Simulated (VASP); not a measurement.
Input of a VASP 6.6.1 run:

The input INCAR:

```
ALGO = Normal
EDIFF = 1E-7
ENCUT = 520
GGA = PS
ISIF = 2
ISMEAR = -1
LASPH = T
LCHARG = F
LREAL = F
LWAVE = F
NBANDS = 30
NELM = 80
PREC = Accurate
SIGMA = 0.05
```

File KPOINTS:

```
k-points
0
Gamma
  7 7 7
```

The input POSCAR:

```
SnPt3
1.0
    4.0000000000      0.0000000000      0.0000000000
    0.0000000000      4.0000000000      0.0000000000
    0.0000000000      0.0000000000      4.0000000000
Pt Sn
3 1
Direct
    0.5000000000      0.5000000000      0.0000000000
    0.5000000000      0.0000000000      0.5000000000
    0.0000000000      0.5000000000      0.5000000000
    0.0000000000      0.0000000000      0.0000000000
```

Potentials or basis: VASP PAW PBE potentials, release 64 (Pt, Sn_d).

Command:

```sh
$ cat potpaw_PBE.64/Pt/POTCAR potpaw_PBE.64/Sn_d/POTCAR > POTCAR
$ mpirun -np 1 vasp_std > vasp.out
```

(1) What does it give for the band gap on the k mesh?

(2) Predict the pressure.

## Answers

(1) none (metal or under the smearing width).

(2) 1.0 GPa.

Caveat: the PAW data sets were made with another functional, which shifts forces and pressure a little.

The PBEsol single point behind this (4 atoms in its input) took 35 s on one MPI rank of Intel Xeon Platinum 8488C (Sapphire Rapids). The host was shared with other jobs, which can slow a run.
